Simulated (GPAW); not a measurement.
The system is Zn2SeS.

```
CELL_PARAMETERS angstrom
3.90929 0.00000 0.00000
0.00000 3.90929 0.00000
0.00000 0.00000 5.52212
ATOMIC_POSITIONS crystal
Se 0.00000 0.00000 0.50000
Zn 0.00000 0.50000 0.23694
Zn 0.50000 0.00000 0.76306
S 0.50000 0.50000 0.00000
```

The cell comes from a database or a generator and needn't be the stable form of this composition.

Base run:

```yaml
Program: GPAW 26.7.0
Functional: PBEsol
Potentials_or_basis: PAW data sets generated in the run's folder for this functional
Cutoff: 600 eV
Basis: pw
k_mesh: 7 × 7 × 5
Occupations: fermi-dirac, width 0.05 eV
Spin: no spin polarisation
```

Its results: band gap on the k mesh 1.49 eV, direct; pressure -1.2 GPa.

The run is repeated on the same cell with these changes: spin from no spin polarisation to spin-orbit coupling, no magnetisation. What comes out?

Band gap on the k mesh 1.40 eV, direct; pressure -1.2 GPa.

Spin-orbit coupling splits the band edges, which narrows the gap.

Caveats: an odd mesh through Γ misses points on the zone boundary, where band edges often lie (some runs); spin-orbit coupling was added after a scalar SCF, so levels and gaps hold it while energy, forces, pressure and moments don't (some runs); this program's spin-orbit splittings come out too wide for heavy elements (some runs).

Not every run made on this cell is shown here.

Wall times with 4 atoms in the input: PBEsol single point, 50 s on one thread of Intel Xeon Platinum 8488C (Sapphire Rapids); PBEsol band structure, 2.5 min on one thread of Arm Neoverse V1. The times give a sense of scale, and aren't a controlled comparison. The hosts were shared with other jobs, which can slow a run.
